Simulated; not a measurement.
SrO: equation of state with r2SCAN

SrO:

```
CELL_PARAMETERS angstrom
3.55329 0.00000 0.00000
-1.77664 3.07724 0.00000
0.00000 0.00000 6.21730
ATOMIC_POSITIONS crystal
Sr 0.66667 0.33333 0.75000
Sr 0.33333 0.66667 0.25000
O 0.00000 0.00000 0.50000
O 0.00000 0.00000 0.00000
```

Measurements of this composition are mostly on another form, of space group No. 225.

* Program: an electronic-structure code
* Task: equation of state
* Functional: r2SCAN
* Potentials or basis: all-electron LAPW, scalar-relativistic
* Basis error allowed: 0.002 eV/atom
* k mesh: 9 × 9 × 5
* Occupations: fermi-dirac, width 0.05 eV
* Spin: no spin polarisation

- Equilibrium volume: 16.91 Å³/atom
- Bulk modulus at fixed shape and positions: 90 GPa
- Pressure derivative of the bulk modulus: 4.3

Energy against volume, from the lowest point:
```csv
volume (Å³/atom),energy (meV/atom)
15.976,16.07
16.316,6.21
16.656,1.02
16.995,0.00
17.335,2.75
17.675,8.88
18.015,18.04
```

All runs of the series together: 100 s on 2 threads of Intel(R) Xeon(R) Processor @ 2.70GHz (shared host).

Caveat: the cell was scaled at fixed shape and fractional positions, which overstates the stiffness of a crystal with free parameters, most of all of layers and chains.
